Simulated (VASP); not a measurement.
The system is SbO2.

```
Sb O
1.0
     6.03050   -2.41800    0.00000
     6.03050    2.41800    0.00000
    -1.35689    0.00000    5.20918
Sb O
4 8
Direct
  0.00000 0.50000 0.50000
  0.50000 0.00000 0.00000
  0.71490 0.28510 0.75000
  0.28510 0.71490 0.25000
  0.14010 0.24350 0.17460
  0.75650 0.85990 0.32540
  0.85990 0.75650 0.82540
  0.24350 0.14010 0.67460
  0.68170 0.50610 0.46490
  0.49390 0.31830 0.03510
  0.31830 0.49390 0.53510
  0.50610 0.68170 0.96490
```

```yaml
Program: VASP 6.6.1
Task: relaxation of cell and atoms
Functional: PBE
Potentials_or_basis: VASP PAW PBE potentials, release 64 (Sb, O)
Cutoff: 520 eV
k_mesh: 6 × 6 × 5
Occupations: gaussian, width 0.1 eV
Spin: no spin polarisation
```

At the start: pressure 9.5 GPa; volume 12.66 Å³/atom.

Task: How do energy, volume and symmetry change on relaxing?

Result: Over 29 steps the energy falls by 21.2 meV/atom and the volume is 13.41 Å³/atom (+5.9 %); space group C2/c (No. 15, to 0.05 Å).

Step by step:
| step | energy change (eV) | largest force (eV/Å) | pressure (GPa) | volume (Å³) |
| --- | --- | --- | --- | --- |
| 1 | 0.0000 | 0.7911 | 9.52 | 151.92 |
| 2 | 0.1372 | 1.6315 | -9.63 | 169.07 |
| 3 | -0.2285 | 0.4026 | -0.07 | 159.12 |
| 4 | -0.2286 | 0.3812 | 0.08 | 158.98 |
| 5 | -0.2425 | 0.0908 | 0.08 | 159.41 |
| 6 | -0.2434 | 0.1262 | 0.08 | 159.55 |
| 7 | -0.2455 | 0.0538 | -0.08 | 159.78 |
| 8 | -0.2456 | 0.0533 | -0.08 | 159.81 |
| 9 | -0.2462 | 0.0438 | 0.09 | 159.71 |
| 10 | -0.2463 | 0.0428 | 0.20 | 159.63 |
| 11 | -0.2468 | 0.0413 | 0.11 | 159.75 |
| 12 | -0.2473 | 0.0400 | -0.20 | 160.10 |
| 13 | -0.2477 | 0.0334 | -0.18 | 160.10 |
| 14 | -0.2487 | 0.0278 | -0.13 | 160.11 |
| 15 | -0.2498 | 0.0483 | 0.00 | 160.14 |
| 16 | -0.2492 | 0.1392 | 0.25 | 160.20 |
| 17 | -0.2500 | 0.0809 | 0.09 | 160.16 |
| 18 | -0.2508 | 0.0718 | 0.05 | 160.25 |
| 19 | -0.2523 | 0.0428 | -0.07 | 160.50 |
| 20 | -0.2523 | 0.0715 | -0.32 | 161.00 |
| 21 | -0.2529 | 0.0472 | -0.19 | 160.77 |
| 22 | -0.2536 | 0.0213 | 0.17 | 160.57 |
| 23 | -0.2536 | 0.0215 | 0.17 | 160.57 |
| 24 | -0.2540 | 0.0153 | 0.01 | 160.77 |
| 25 | -0.2540 | 0.0194 | -0.06 | 160.87 |
| 26 | -0.2540 | 0.0180 | -0.04 | 160.83 |
| 27 | -0.2541 | 0.0113 | 0.03 | 160.81 |
| 28 | -0.2541 | 0.0109 | 0.05 | 160.80 |
| 29 | -0.2542 | 0.0071 | 0.00 | 160.88 |

Final structure:
```cif
data_structure
_symmetry_space_group_name_H-M 'P 1'
_symmetry_Int_Tables_number 1
_cell_length_a 6.5774
_cell_length_b 6.5774
_cell_length_c 5.5117
_cell_angle_alpha 102.561
_cell_angle_beta 102.561
_cell_angle_gamma 43.953
_cell_volume 160.88
loop_
_atom_site_label
_atom_site_type_symbol
_atom_site_fract_x
_atom_site_fract_y
_atom_site_fract_z
_atom_site_occupancy
Sb1 Sb 0.00000 0.50000 0.50000 1
Sb2 Sb 0.50000 0.00000 0.00000 1
Sb3 Sb 0.71363 0.28637 0.75000 1
Sb4 Sb 0.28637 0.71363 0.25000 1
O1 O 0.14996 0.22652 0.18686 1
O2 O 0.77348 0.85004 0.31314 1
O3 O 0.85004 0.77348 0.81314 1
O4 O 0.22652 0.14996 0.68686 1
O5 O 0.67926 0.50889 0.46646 1
O6 O 0.49111 0.32074 0.03354 1
O7 O 0.32074 0.49111 0.53354 1
O8 O 0.50889 0.67926 0.96646 1
```

The PBE cell relaxation behind this (12 atoms in its input) took 12 min of wall time on 4 MPI ranks of Intel Xeon 6975P-C (Granite Rapids). Launch command: `mpirun -np 4 vasp_std > vasp.out`. The host was shared with other jobs.
